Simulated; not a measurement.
# MgPd: moving Mg off its site

MgPd, Pm-3m, a = 3.160 Å (as given, not relaxed at this level: -5.6 GPa). The structure is a COD entry; whether it is the stable form wasn't checked. The program: LDA, PAW, 420 eV, Γ-centred 16×16×16 mesh on 2 atoms, Gaussian smearing 0.15 eV; no spin polarisation.

```xyz
2
Lattice="3.1600 0.0000 0.0000 0.0000 3.1600 0.0000 0.0000 0.0000 3.1600" Properties=species:S:1:pos:R:3 pbc="T T T"
Mg    0.0000    0.0000    0.0000
Pd    1.5800    1.5800    1.5800
```

Atom 1 (Mg) moves by x along the unit vector (0.707, 0.707, 0.000), with its periodic images; all else is held. y is the free energy of the cell over the start, F the force along the path summed over the moved atoms. Symmetry makes y even in x.

```tsv
x (Å)	y (meV)	F (eV/Å)
-0.5000	?	?
-0.2500	125.3	1.05
0.0000	0.0	0.00
0.1250	30.3	-0.49
0.3750	297.2	-1.73
0.4375	417.8	-2.14
```

Question: Fit y = c2 x² + c4 x⁴ to the energies of the other rows, give the force constant, and predict energy and force of the missing row.

Answer: Least squares on the rows shown. y = 1919.4 x² + 1376.7 x⁴. The force constant is 2 c2 = 3.84 eV/Å², for the cell as given, at -5.6 GPa (for all images moving together, not for a lone atom). With two atoms in a cubic cell this is the optical mode at Γ (in a metal it hangs on mesh and smearing): ω = 521.5 √(2 c2/μ) = 230 cm⁻¹ for μ = 19.79 u. The force −dy/dx at the missing row is 2.61 eV/Å (computed 2.60). At x = -0.5000 the fit asked for gives 565.9 meV. The run gave 565.5 meV, so the fit is 0.4 meV too high, a small miss on the scale of the series.

Timing: 6 of the runs behind this (LDA single point; inputs of 2 atoms) needed 2 to 12 s of wall time each (median 12 s), on one thread (processor not recorded). Launch command: `dft run input.yaml --threads 1 --pin off --max-ram 1228MiB --backend cpu --events-out ev --progress --plain --runs-dir out`. The program was a development build.
